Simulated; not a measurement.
TlSbS2: convergence with k mesh

Input of the first run (k mesh 2 × 2 × 2); the others differ in this setting and in those tied to it:

File input.yaml:

```yaml
crystal:
  lattice:
    - [4.122701, 0.0, 0.0]
    - [0.0, 4.122701, 0.0]
    - [0.0, 0.0, 5.826779]
  atoms:
    - { symbol: Tl, position: [0.004362, 0.005725, -0.001706] }
    - { symbol: Sb, position: [0.499119, 0.507437, 0.503792] }
    - { symbol: S, position: [0.507803, 0.500716, -0.005638] }
    - { symbol: S, position: [0.00384, 0.000169, 0.509109] }
hamiltonian:
  xc: lda
  pseudopotentials: { kind: paw }
kpoints:
  mp_grid: { grid: [2, 2, 2] }
scf:
  occupations: { method: gaussian, width: 0.1 }
output:
  forces: true
  stress: true
  eigenvalues: true
```

Potentials or basis: built-in PAW.

Run with:

```sh
$ dft run input.yaml --threads 2 --pin off --max-ram 5632MiB --backend cpu --events-out ev --progress --plain --runs-dir out
```

The cell isn't the ideal one: atoms moved at random, drawn with an rms of 0.05 Å.

The cell comes from a database or a generator and needn't be the stable form of this composition.

Hardware: 2 threads of Arm Neoverse V1, on a shared host.

The values tried are 2 × 2 × 2, 3 × 3 × 2, 4 × 4 × 3, 5 × 5 × 4, 6 × 6 × 4, 7 × 7 × 5, 9 × 9 × 6, 11 × 11 × 8, loosest first. From which on does the gap on the mesh stay within 0.01 eV of the tightest run that finished?

From 4 × 4 × 3 on.

| k mesh | energy less the tightest run, at zero smearing (meV/atom) | pressure (GPa) | largest force (eV/Å) | gap on the mesh (eV) | SCF cycles | CPU time (s) | peak memory (GiB) |
| --- | --- | --- | --- | --- | --- | --- | --- |
| 2 × 2 × 2 | 173.47 | -3.90 | 0.709 | 0.000 | 8 | 1.8 | 0.33 |
| 3 × 3 × 2 | 91.38 | -4.58 | 0.174 | 0.310 | 7 | 2.8 | 0.31 |
| 4 × 4 × 3 | -8.26 | -4.64 | 0.279 | 0.000 | 6 | 5.8 | 0.33 |
| 5 × 5 × 4 | 4.07 | -4.78 | 0.221 | 0.000 | 8 | 13 | 0.37 |
| 6 × 6 × 4 | 0.02 | -4.82 | 0.266 | 0.000 | 7 | 16 | 0.41 |
| 7 × 7 × 5 | 11.93 | -4.68 | 0.259 | 0.000 | 7 | 28 | 0.48 |
| 9 × 9 × 6 | -1.92 | -4.81 | 0.281 | 0.000 | 7 | 54 | 0.67 |
| 11 × 11 × 8 | 0.00 | -4.78 | 0.278 | 0.000 | 8 | 120 | 1.1 |

Against the tightest run, the pressure stays within 0.1 GPa from 5 × 5 × 4 on; the largest force stays within 0.005 eV/Å from 9 × 9 × 6 on. Not settled before the last step: the energy (to 1 meV/atom). Meshes of other sizes hit other points, so gaps and Fermi surfaces needn't settle smoothly. The tightest run that finished is the yardstick and may itself not be fully converged.

Caveat, for the tightest run too: the PAW data sets come from PBE, with cores solved anew for the run's functional, which leaves a small shift of forces and pressure. The run has no spin-orbit coupling, so splittings on Sb, Tl are missing.
